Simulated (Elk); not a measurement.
# CuPd (Skaergaardite): equation of state with PBEsol

CuPd (Skaergaardite):

```
Pd Cu
1.0
     2.98800    0.00000    0.00000
     0.00000    2.98800    0.00000
     0.00000    0.00000    2.98800
Pd Cu
1 1
Cartesian
  1.4940 1.4940 1.4940
  0.0000 0.0000 0.0000
```

```
Program             : Elk 11.2.3 (patched build)
Task                : equation of state
Functional          : PBEsol
Potentials or basis : APW+lo converged
rgkmax              : 10
k mesh              : 9 × 9 × 9
Occupations         : fermi-dirac, width 0.05 eV
Spin                : no spin polarisation
```

The equilibrium volume is 12.99 Å³/atom. The bulk modulus is 185 GPa and the pressure derivative of the bulk modulus is 5.2.

Energy against volume, from the lowest point:
```tsv
volume (Å³/atom)	energy (meV/atom)
12.538	9.36
12.805	1.26
13.072	0.00
13.339	4.95
13.605	15.18
13.872	30.10
14.139	49.22
```

All runs of the series together: 3.6 min on 2 threads of Arm Neoverse V2, with other jobs on the host.
